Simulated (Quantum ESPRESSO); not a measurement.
Wanted: the native input for a Quantum ESPRESSO 7.5 run.

```
Task                : single point
Functional          : PBE
Potentials or basis : SSSP 1.3 efficiency PBE
Cutoff              : 816 eV
Density cutoff      : 5987 eV
k mesh              : 11 × 11 × 11
Occupations         : fermi-dirac, width 0.05 eV
Spin                : no spin polarisation
Mixing beta         : 0.5
Most SCF iterations : 120
SCF threshold       : 6e-10 Ry
```

The system is Ge2Mo.

```
Mo Ge
1.0
    -1.66010    1.66010    4.09319
     1.66010   -1.66010    4.09319
     1.66010    1.66010   -4.09319
Mo Ge
1 2
Direct
  0.01634 0.99462 0.00767
  0.33169 0.32600 0.98236
  0.66364 0.66549 0.00999
```

The cell comes from a database or a generator and needn't be the stable form of this composition.

The cell isn't the ideal one: atoms moved at random, drawn with an rms of 0.05 Å.

One way to write it, as run:

pw.in

```
&CONTROL
  calculation = 'scf'
  prefix = 'pwscf'
  outdir = './tmp'
  pseudo_dir = './pseudo'
  tprnfor = .true.
  tstress = .true.
  disk_io = 'nowf'
/
&SYSTEM
  ibrav = 0
  nat = 3
  ntyp = 2
  ecutwfc = 60
  ecutrho = 440
  nbnd = 30
  occupations = 'smearing'
  smearing = 'fd'
  degauss = 0.00367493
/
&ELECTRONS
  conv_thr = 6d-10
  electron_maxstep = 120
  mixing_beta = 0.5
/
ATOMIC_SPECIES
Mo    95.9500 Mo_ONCV_PBE-1.0.oncvpsp.upf
Ge    72.6300 ge_pbe_v1.4.uspp.F.UPF
CELL_PARAMETERS angstrom
  -1.6600964644    1.6600964644    4.0931896642
   1.6600964644   -1.6600964644    4.0931896642
   1.6600964644    1.6600964644   -4.0931896642
ATOMIC_POSITIONS crystal
Mo     0.0163430000   -0.0053800000    0.0076710000
Ge     0.3316910000    0.3260020000   -0.0176360000
Ge     0.6636360000    0.6654880000    0.0099850000
K_POINTS automatic
11 11 11 0 0 0
```

Potentials or basis: SSSP 1.3 efficiency PBE.

The run is started by

```bash
$ OMP_NUM_THREADS=1 mpirun -n 2 pw.x -nk 2 -in pw.in > pw.out
```

Results of the run:

The pressure is 4.1 GPa and the largest force is 0.477 eV/Å. The band gap on the k mesh is none (metal or under the smearing width).

It took 20 min on 2 MPI ranks on Arm Neoverse N1, with other jobs on the host, peak memory 1 GiB a rank.
